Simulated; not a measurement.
# TlBr: frozen-core PAW against all-electron methods

```
Tl Br
1.0
     0.00000    3.34204    3.34204
     3.34204    0.00000    3.34204
     3.34204    3.34204    0.00000
Tl Br
1 1
Direct
  0.00000 0.00000 0.00000
  0.50000 0.50000 0.50000
```

Atom numbers follow the list: Tl1, Br2.

The cell is the one relaxed in the Materials Project (mp-568560), not relaxed further here; entries there can be hypothetical.

Spin–orbit coupling is left out, though it moves levels of the heavy atoms by tenths of an eV or more.

All numbers are computed: DFT, LDA, PAW with the program's default frozen-core files, scalar-relativistic; DFT, LDA, all-electron LAPW, scalar-relativistic.

For PAW: a Γ-centred 6×6×6 k mesh, Fermi–Dirac smearing of 0.02 eV, cutoff 420 eV, no spin polarisation; the PAW files were made with PBE, and the program remakes their frozen cores for this functional. LAPW targets a basis error of 1 meV/atom. The runs share mesh, smearing and spin set-up. Plane-wave (PAW) pressures include the program's estimate of the Pulay term.

Stress and pressure are positive in compression.

Levels count from the top of the valence band.

PAW results:

```tsv
quantity	PAW
pressure (GPa)	-2.35
band gap (eV)	1.952
highest filled level at K (eV)	-1.345
lowest empty level at K (eV)	3.974
highest filled level at W (eV)	-0.813
lowest empty level at W (eV)	3.726
highest filled level at U (eV)	-1.345
lowest empty level at U (eV)	3.974
```

**Question.** What does LAPW (all electrons) give for the same quantities?

**Answer.** 
```csv
quantity,LAPW
pressure (GPa),-2.34
band gap (eV),1.951
highest filled level at K (eV),-1.346
lowest empty level at K (eV),3.972
highest filled level at W (eV),-0.814
lowest empty level at W (eV),3.725
highest filled level at U (eV),-1.346
lowest empty level at U (eV),3.972
```

Of two timed runs behind this (inputs of 2 atoms), the shorter took 3.8 s of wall time and the longer 8.3 s, on one thread (processor not recorded). The program was a development build.
